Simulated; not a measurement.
# SrTl (Pm-3m): reference runs

How does SrTl come out in PBE? The cell is run as given and disturbed, and energy against volume gives the equilibrium volume and stiffness.

Everything below comes from runs of the program. Logs are shortened: lines on timing, memory, paths and dates and some standing lists are left out, and cuts for length are marked.

**1. The crystal as given**

The structure is cubic, space group Pm-3m (No. 221). The conventional cell has a = 4.032 Å, b = 4.032 Å, c = 4.032 Å, α = 90.00°, β = 90.00°, γ = 90.00°. Tl (site symmetry m-3m) is surrounded by 8 Sr at 3.49 Å. Sr (site symmetry m-3m) has 8 Tl at 3.49 Å as nearest neighbours.

**2. Single point, PBE**

The input, input.yaml:

```yaml
crystal:
  lattice:
    - [4.032, 0.0, 0.0]
    - [0.0, 4.032, 0.0]
    - [0.0, 0.0, 4.032]
  atoms:
    - { symbol: Tl, position: [0.5, 0.5, 0.5] }
    - { symbol: Sr, position: [0.0, 0.0, 0.0] }
hamiltonian:
  xc: pbe
  pseudopotentials: { kind: paw }
kpoints:
  mp_grid: { grid: [7, 7, 7] }
scf:
  occupations: { method: fermi_dirac, width: 0.05 }
output:
  forces: true
  stress: true
  eigenvalues: true
  write_density: true
  write_potential: true
  elf: true
  volumetric_format: npy
```

Potentials or basis: built-in PAW.

The run is started by

```bash
$ dft run input.yaml --threads 2 --pin off --max-ram 5120MiB --backend cpu --events-out ev --progress --plain --runs-dir out
```

The log of the run:

```text
Warning: RAYON_NUM_THREADS=2 ignored (pool sized by the plan → 2); use --threads N
Engine: dft, x86_64-unknown-linux-gnu
Pseudopotentials: kind: paw
Pseudopotential: Tl, paw, valence charge 13, recommended cutoff 420 eV (normal), Tl.paw
Pseudopotential: Sr, paw, valence charge 10, recommended cutoff 420 eV (normal), Sr.paw
Functional definition: PBE
  parameter kappa = 0.804
  parameter beta = 0.06672455060314922
  exchange = pbe_x(kappa = kappa, mu = beta*pi^2/3)
  correlation = pbe_c(beta = beta)
Crystal: 2 atoms, lattice volume = 65.548 Å³
Basis set: ecut = 420 eV, 1309 PW (Γ), exchange–correlation on 54×54×54 points (8 copies of the dense FFT grid, shifted against one another)
Bands: 16, of which v1, the nominal top of the filled ones, is band 12 counted from 1 (11 counted from 0)
Symmetry: 48 space group operations
Space group: Pm-3m (ITA 221), of the structure as read, at distance tolerance 4.0e-5 Å
k-points: 20 of 343
Non-local potential: Tl, projectors of the file, l = 0: 2, l = 1: 2, l = 2: 2, l = 3: 1
Non-local potential: Sr, projectors of the file, l = 0: 3, l = 1: 2, l = 2: 2
PAW form: soft (Blöchl's): semilocal exchange-correlation on the pseudo side does not see the compensation charge
PAW one-centre angular grid: Tl, 590 points (default); XC on 64 Gauss nodes
PAW one-centre angular grid: Sr, 110 points (default); XC on 64 Gauss nodes
Initial density: superposition of atomic densities (neutral atoms: chi_scale 0, normalization atom), corrected by the library's trained network
Initial wavefunctions: pseudopotential atomic-orbital guess
Functional: x = pbe(κ = 0.804, μ = 0.2195149727645171), c = pbe(β = 0.06672455060314922)
SCF iter   1: F=—  HF=-14989.226339 eV  |F-HF|=—  |Δ(HF+E_count)|=         —  Δρ=9.12e-4  dr2=6.86e-4  ethr=1.77e-3  ⟨swp⟩=8.7  Hψ=2056  notcnv=0
preconditioner: auto → Kerker (q_TF=auto, 2.291 Å⁻¹)  [metal: Δε(μ)=0.096 eV  Ē_g=14.088 eV  σ=0.050 eV  W_gap=0.38  n_scr=18 (ndim 8)  ℏωp=21.0 eV  f_vac=0.000  D(μ)=1.53/eV (n_scr^D=6)]
SCF iter   2: F=—  HF=-14989.227484 eV  |F-HF|=—  |Δ(HF+E_count)|=   1.15e-3  Δρ=4.37e-4  dr2=1.45e-4  ethr=2.98e-6  ⟨swp⟩=3.5  Hψ=886  notcnv=0
SCF iter   3: F=—  HF=-14989.227501 eV  |F-HF|=—  |Δ(HF+E_count)|=   1.74e-5  Δρ=1.55e-4  dr2=3.29e-5  ethr=6.30e-7  ⟨swp⟩=2.9  Hψ=525  notcnv=0
SCF iter   4: F=—  HF=-14989.227480 eV  |F-HF|=—  |Δ(HF+E_count)|=   2.13e-5  Δρ=5.96e-5  dr2=4.80e-6  ethr=1.43e-7  ⟨swp⟩=2.1  Hψ=386  notcnv=0
SCF iter   5: F=—  HF=-14989.227478 eV  |F-HF|=—  |Δ(HF+E_count)|=   1.60e-6  Δρ=1.64e-5  dr2=1.42e-7  ethr=2.09e-8  ⟨swp⟩=2.4  Hψ=514  notcnv=0
SCF iter   6: F=-14989.227478 eV  HF=-14989.227478 eV  |F-HF|=3.77e-9  |Δ(HF+E_count)|=   6.86e-8  Δρ=3.35e-6  dr2=4.78e-9  ethr=4.35e-10  ⟨swp⟩=11.1  Hψ=2423  notcnv=0
SCF 1 converged in 6 iterations: F = -14989.227478 eV  dr2 = 4.78e-9
SCF converged after 6 iterations
Free energy (F): -14989.227478 eV
Harris-Foulkes:  -14989.227478 eV  (|F-HF|=3.77e-9)
Internal energy: -14989.215379 eV  (E = F + TS)
E sigma→0 (E₀):  -14989.221429 eV
Entropy (-TS):   -0.012099 eV (-6.050 meV/atom)
Fermi energy:    8.998474 eV
--- Per-component energies (eV) ---
  E_band       = -100.115044
  E_kinetic    = 579.513171
  E_local      = -1598.006515  (includes V_loc(G=0)·N_el)
  E_nonlocal   = 518.531817
  E_hartree    = 509.420615
  E_xc         = -403.655804
  E_vxc        = -303.939360  (∫ρ·V_xc dr)
  E_paw        = -12859.817893  (= ΣΔE_a)
  E_vpaw       = -315.056520  (= ΣTr[D̂ρ^β])
  E_aug_tail   = 0.000033  (compensation charges beyond the density's cutoff)
  E_ewald      = -1735.200804
  E_smearing   = -0.012099  (= −TS)
  E_closure    = 0.000000  (closes the sum)
  Σ components = -14989.227478   (vs F -14989.227478, Δ=0.00e0)
--- Forces (eV/Å), atoms counted from 1 ---
  atom   1  Tl     0.00000000     0.00000000     0.00000000
  atom   2  Sr    -0.00000000    -0.00000000     0.00000000
  max |Σ_I F_I| component: 3.89e-29 eV/Å
--- Stress (GPa, compression-positive) ---
        1.468296       0.000000       0.000000
       -0.000000       1.468296       0.000000
        0.000000       0.000000       1.468296
  P = ⅓ Tr σ = 1.4683 GPa (14.683 kbar)
--- Band table (eV; the first three rows and the last of 20) ---
  k-point 0: bands = ["-26.7353", "-8.6927", "-8.6927", "-8.6927", "-2.4277", "-2.4277", "-2.3090", "-2.3090", "-2.3090", "1.1748", "10.3035", "10.3035", "11.9409", "11.9409", "11.9409", "13.5096"]
  k-point 1: bands = ["-26.7331", "-8.7372", "-8.6902", "-8.6902", "-2.4245", "-2.3978", "-2.3134", "-2.3134", "-2.3074", "1.3783", "9.4326", "10.3651", "11.6086", "11.6086", "11.7091", "14.1433"]
  k-point 2: bands = ["-26.7284", "-8.8349", "-8.6846", "-8.6846", "-2.4174", "-2.3311", "-2.3230", "-2.3230", "-2.3037", "1.9316", "7.6497", "10.5176", "11.0689", "11.0689", "12.6348", "14.1393"]
  k-point 19: bands = ["-26.7044", "-8.8494", "-8.8494", "-8.8488", "-2.3746", "-2.3635", "-2.3635", "-2.1896", "-2.1896", "4.0813", "7.7509", "7.7509", "8.1302", "12.7793", "13.0785", "13.0785"]
```

It took 0.42 s on 2 threads of AMD EPYC 9R45 (Zen 5), shared host; peak memory 0.34 GiB.

What came out:

| Item | Value |
| --- | --- |
| Free energy | -14989.2275 eV |
| Pressure | 1.5 GPa |
| Band gap on the k mesh | none (metal or under the smearing width) |

Levels at points of the mesh, in eV from the Fermi level:
```tsv
k point	band 8	band 9	band 10	band 11	band 12	band 13	band 14	band 15
(0.00, 0.00, 0.00)	-11.31	-11.31	-7.82	1.31	1.31	2.94	2.94	2.94
```

The run has no spin-orbit coupling, so splittings on Tl are missing.

**3. Single point, PBE (atoms moved at random, drawn with an rms of 0.05 Å)**

input.yaml: that of step 2 with these lines changed.

```diff
@@ -6,4 +6,4 @@
   atoms:
-    - { symbol: Tl, position: [0.5, 0.5, 0.5] }
-    - { symbol: Sr, position: [0.0, 0.0, 0.0] }
+    - { symbol: Tl, position: [0.5105, 0.499805, 0.505295] }
+    - { symbol: Sr, position: [0.00426, -0.004067, -0.011656] }
 hamiltonian:
```

Potentials or basis: built-in PAW.

The run is started by

```bash
$ dft run input.yaml --threads 2 --pin off --max-ram 5120MiB --backend cpu --events-out ev --progress --plain --runs-dir out
```

The log of the run:

```text
Warning: RAYON_NUM_THREADS=2 ignored (pool sized by the plan → 2); use --threads N
[... 9 set-up lines as earlier in the session ...]
Crystal: 2 atoms, lattice volume = 65.548 Å³
Basis set: ecut = 420 eV, 1309 PW (Γ), exchange–correlation on 54×54×54 points (8 copies of the dense FFT grid, shifted against one another)
Bands: 16, of which v1, the nominal top of the filled ones, is band 12 counted from 1 (11 counted from 0)
Symmetry: 1 space group operations
Space group: P1 (ITA 1), of the structure as read, at distance tolerance 4.0e-5 Å
k-points: 172 of 343 (time reversal used)
[... 8 set-up lines as earlier in the session ...]
SCF iter   1: F=—  HF=-14989.220814 eV  |F-HF|=—  |Δ(HF+E_count)|=         —  Δρ=9.05e-4  dr2=6.99e-4  ethr=1.77e-3  ⟨swp⟩=9.0  Hψ=17943  notcnv=0
preconditioner: auto → Kerker (q_TF=auto, 2.291 Å⁻¹)  [metal: Δε(μ)=0.094 eV  Ē_g=14.089 eV  σ=0.050 eV  W_gap=0.37  n_scr=18 (ndim 8)  ℏωp=21.0 eV  f_vac=0.000  D(μ)=1.51/eV (n_scr^D=6)]
SCF iter   2: F=—  HF=-14989.221926 eV  |F-HF|=—  |Δ(HF+E_count)|=   1.11e-3  Δρ=4.41e-4  dr2=1.45e-4  ethr=3.04e-6  ⟨swp⟩=3.4  Hψ=7553  notcnv=0
SCF iter   3: F=—  HF=-14989.221943 eV  |F-HF|=—  |Δ(HF+E_count)|=   1.71e-5  Δρ=1.58e-4  dr2=3.43e-5  ethr=6.31e-7  ⟨swp⟩=2.8  Hψ=4646  notcnv=0
SCF iter   4: F=—  HF=-14989.221931 eV  |F-HF|=—  |Δ(HF+E_count)|=   1.16e-5  Δρ=6.54e-5  dr2=5.53e-6  ethr=1.49e-7  ⟨swp⟩=2.2  Hψ=3474  notcnv=0
SCF iter   5: F=—  HF=-14989.221929 eV  |F-HF|=—  |Δ(HF+E_count)|=   1.89e-6  Δρ=1.71e-5  dr2=1.50e-7  ethr=2.41e-8  ⟨swp⟩=2.9  Hψ=4727  notcnv=0
SCF iter   6: F=-14989.221929 eV  HF=-14989.221929 eV  |F-HF|=4.97e-9  |Δ(HF+E_count)|=   6.28e-8  Δρ=3.38e-6  dr2=5.02e-9  ethr=4.35e-10  ⟨swp⟩=11.1  Hψ=20848  notcnv=0
SCF 1 converged in 6 iterations: F = -14989.221929 eV  dr2 = 5.02e-9
SCF converged after 6 iterations
Free energy (F): -14989.221929 eV
Harris-Foulkes:  -14989.221929 eV  (|F-HF|=4.97e-9)
Internal energy: -14989.209946 eV  (E = F + TS)
E sigma→0 (E₀):  -14989.215938 eV
Entropy (-TS):   -0.011983 eV (-5.992 meV/atom)
Fermi energy:    8.998153 eV
--- Per-component energies (eV) ---
  E_band       = -100.145607
  E_kinetic    = 579.531438
  E_local      = -1598.642480  (includes V_loc(G=0)·N_el)
  E_nonlocal   = 518.532640
  E_hartree    = 509.714702
  E_xc         = -403.667238
  E_vxc        = -303.954034  (∫ρ·V_xc dr)
  E_paw        = -12859.809971  (= ΣΔE_a)
  E_vpaw       = -315.043684  (= ΣTr[D̂ρ^β])
  E_aug_tail   = 0.000033  (compensation charges beyond the density's cutoff)
  E_ewald      = -1734.869070
  E_smearing   = -0.011983  (= −TS)
  E_closure    = 0.000000  (closes the sum)
  Σ components = -14989.221929   (vs F -14989.221929, Δ=0.00e0)
--- Forces (eV/Å), atoms counted from 1 ---
  atom   1  Tl    -0.05077629    -0.03153177    -0.13683044
  atom   2  Sr     0.05077681     0.03153202     0.13683152
  max |Σ_I F_I| component: 1.08e-6 eV/Å
--- Stress (GPa, compression-positive) ---
        1.519846       0.006283       0.027284
        0.006283       1.523788       0.016942
        0.027284       0.016942       1.479153
  P = ⅓ Tr σ = 1.5076 GPa (15.076 kbar)
--- Band table (eV; the first three rows and the last of 172) ---
  k-point 0: bands = ["-26.7346", "-8.6931", "-8.6926", "-8.6921", "-2.4307", "-2.4302", "-2.3127", "-2.3114", "-2.3112", "1.1740", "10.2814", "10.2998", "11.9379", "11.9425", "11.9712", "13.5084"]
  k-point 1: bands = ["-26.7325", "-8.7370", "-8.6902", "-8.6900", "-2.4275", "-2.4004", "-2.3161", "-2.3157", "-2.3106", "1.3773", "9.4232", "10.3616", "11.6068", "11.6110", "11.7214", "14.1407"]
  k-point 2: bands = ["-26.7277", "-8.8346", "-8.6846", "-8.6844", "-2.4204", "-2.3338", "-2.3257", "-2.3254", "-2.3070", "1.9300", "7.6485", "10.5146", "11.0689", "11.0725", "12.6382", "14.1377"]
  k-point 171: bands = ["-26.7199", "-8.8947", "-8.7136", "-8.7125", "-2.3738", "-2.3671", "-2.3410", "-2.3245", "-2.2629", "2.7333", "6.7907", "9.8385", "10.7504", "11.0459", "13.1374", "14.0863"]
```

v_z.tsv:

```text
# z_ang	v_es[eV]	v_tot[eV]
# format = dft-planar-average/11
# xc	pbe
# density_cutoff_ev	1680
# datasets	Tl=:simpson_from_first_knot:soft	Sr=:simpson_from_first_knot:soft
# lattice	4.032000000	0.000000000	0.000000000
# lattice	0.000000000	4.032000000	0.000000000
# lattice	0.000000000	0.000000000	4.032000000
# sites	2
# site	81	2.058336000	2.015213760	2.037349440
# site	38	0.017176320	-0.016398144	-0.046996992
0.000000	-4.505607e0	-1.433672e1
0.149333	-3.241959e0	-1.290200e1
0.298667	-7.921112e-1	-1.013335e1
0.448000	2.148030e0	-6.813899e0
0.597333	4.778921e0	-3.823513e0
0.746667	6.561684e0	-1.742211e0
[... 19 lines left out ...]
3.733333	-2.509230e0	-1.213610e1
3.882667	-4.232637e0	-1.404692e1
```

Run time: 3.7 s. Hardware: 2 threads of AMD EPYC 9R45 (Zen 5), shared host; peak memory 0.49 GiB.

Results:

```yaml
Free_energy: -14989.2219 eV
Pressure: 1.5 GPa
Largest_force: 0.149 eV/Å
Band_gap_on_the_k_mesh: none (metal or under the smearing width)
```

Forces on the atoms (eV/Å):
```
Tl  -0.051 -0.032 -0.137
Sr   0.051  0.032  0.137
```

The run has no spin-orbit coupling, so splittings on Tl are missing.

(Part 1 of 2 ends here.)
